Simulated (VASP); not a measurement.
Crystal: VAu4.

```
Au V
1.0
    -3.24553    3.24553    2.01503
     3.24553   -3.24553    2.01503
     3.24553    3.24553   -2.01503
Au V
4 1
Direct
  0.20474 0.60342 0.80816
  0.79526 0.39658 0.19184
  0.60342 0.79526 0.39867
  0.39658 0.20474 0.60133
  0.00000 0.00000 0.00000
```

The cell is a database's computed one.

Base run:

| Property | Result |
| --- | --- |
| Program | VASP 6.6.1 |
| Functional | PBEsol |
| Potentials or basis | VASP PAW PBE potentials, release 64 (Au, V_sv) |
| Cutoff | 520 eV |
| k mesh | 6 × 6 × 6 |
| Occupations | fermi-dirac, width 0.05 eV |
| Spin | collinear spin, ferromagnetic start |
| Starting moments | [0.0, 0.0, 0.0, 0.0, 2.0] μB |

Its results: band gap on the k mesh none (metal or under the smearing width); pressure -6.7 GPa; largest force 0.084 eV/Å.

Question: The run is repeated on the same cell with these changes: spin from collinear spin, ferromagnetic start to no spin polarisation. What comes out?

Answer: Band gap on the k mesh none (metal or under the smearing width); pressure -8.3 GPa; largest force 0.211 eV/Å.

Caveats: the PAW data sets were made with another functional, which shifts forces and pressure a little.

Of two timed runs behind this (PBEsol single point; inputs of 5 atoms), the shorter took 96 s of wall time and the longer 3.4 min, on one MPI rank of Intel Xeon Platinum 8375C (Ice Lake). Launch command: `mpirun -np 1 vasp_std > vasp.out`. The hosts were shared with other jobs.
